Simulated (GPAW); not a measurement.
Input of a GPAW 26.7.0 run:

run.py

```python
from ase import Atoms
from ase.filters import FrechetCellFilter
from ase.io import write
from ase.optimize import BFGS
from gpaw import GPAW, PW

atoms = Atoms(['Rh', 'Al'],
              cell=[[2.97732247, 0.0, 0.0],
                    [0.0, 2.97732247, 0.0],
                    [0.0, 0.0, 2.97732247]],
              scaled_positions=[[0.5, 0.5, 0.5],
                                [0.0, 0.0, 0.0]],
              pbc=True)

calc = GPAW(mode=PW(600),
            xc='LDA',
            kpts={'size': (9, 9, 9), 'gamma': True},
            occupations={'name': 'fermi-dirac', 'width': 0.05},
            nbands=19,
            convergence={'density': 1e-05, 'energy': 1e-05},
            maxiter=150,
            txt='gpaw.txt')
atoms.calc = calc
opt = BFGS(FrechetCellFilter(atoms), trajectory='relax.traj', logfile='-')
done = opt.run(fmax=0.02, steps=60)
calc.write('gs.gpw')
write('result.traj', atoms)
print('Converged:', done)
print('Cell:', atoms.cell.cellpar().round(4))
print('Volume:', round(atoms.get_volume(), 4))
print(atoms.get_scaled_positions().round(5))
```

Potentials or basis: the program's PAW data sets (release 1.2.1) made for this functional, pw.

Command:

```console
$ OMP_NUM_THREADS=1 python run.py
```

Estimate the band gap on the k mesh.

none (metal or under the smearing width).

What does it give for the relaxed cell?

a = 2.956 Å, b = 2.956 Å, c = 2.956 Å, α = 90.00°, β = 90.00°, γ = 90.00°.

Predict the relaxed volume.

12.92 Å³/atom.

Final structure:
```
CELL_PARAMETERS angstrom
2.95610 0.00000 0.00000
0.00000 2.95610 0.00000
0.00000 0.00000 2.95610
ATOMIC_POSITIONS crystal
Rh 0.50000 0.50000 0.50000
Al 0.00000 0.00000 0.00000
```

Caveat: the real-space grid changes only in steps as the cell moves.

Cost: the LDA cell relaxation behind this (2 atoms in its input) took 26 s of wall time on one thread of Arm Neoverse V2. The host was shared with other jobs.
